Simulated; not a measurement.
# VH2: do energies and stresses tell the same story?

The calculation used an electronic-structure code, DFT PBE, scalar-relativistic, plane waves, PAW.

Settings: cutoff 420 eV, Γ-centred mesh 16×16×16 on the computed 3-atom cell, Gaussian smearing of 0.10 eV; no spin polarisation.

Relaxed cell: Fm-3m, a = 4.210 Å, b = 4.210 Å, c = 4.210 Å, α = 90.00°, β = 90.00°, γ = 90.00°, 3 atoms in the primitive cell. Whether it is the stable form of this composition wasn't checked.

Energies at zero smearing and pressures from the stress tensor, at volumes with shape and atoms relaxed:
```
V (Å³/atom) E − E(first) (meV/atom) P (GPa)
      5.472                     0.00    28.80
      5.659                   -28.14    19.86
      5.846                   -46.64    12.20
      6.032                   -56.86     5.62
      6.219                   -59.98    -0.03
      6.405                   -56.99    -4.90
      6.592                   -48.73    -9.08
      6.841                   -30.79   -13.78
```

Check P = −dE/dV between neighbouring volumes, and get the bulk modulus from the pressures alone.

With 1 eV/Å³ = 160.2 GPa:
| middle V (Å³/atom) | −ΔE/ΔV (GPa) | mean P (GPa) |
| --- | --- | --- |
| 5.566 | 24.167 | 24.329 |
| 5.752 | 15.885 | 16.030 |
| 5.939 | 8.783 | 8.912 |
| 6.125 | 2.674 | 2.796 |
| 6.312 | -2.570 | -2.463 |
| 6.499 | -7.089 | -6.991 |
| 6.716 | -11.557 | -11.431 |

The two differ by 0.16 GPa at most. The mean of two end pressures misses the average over a step by about ΔV² P″/12, up to 0.11 GPa here; with that taken off 0.05 GPa remains. The stress is the derivative of the free energy, not of the energy at zero smearing, and with free energies 0.00 GPa remains. Around V = 6.219 Å³/atom, the two neighbours give B = −V ΔP/ΔV = 6.219 × 10.52 / 0.373 = 175.3 GPa, against B0 = 174.9 GPa from the Birch–Murnaghan fit of the energies.

A ferromagnetic start lost its moments in a first run, so spin was left out; other magnetic orders weren't tried.

Wall times with 3 atoms in the input, where recorded: PBE single point (8 runs), 1.2 to 16 s each on one thread (processor not recorded); PBE cell relaxation, 1.7 s on 4 threads of AMD EPYC 9R45 (Zen 5). This isn't a like-for-like benchmark. Some hosts were shared with other jobs. The program was a development build.
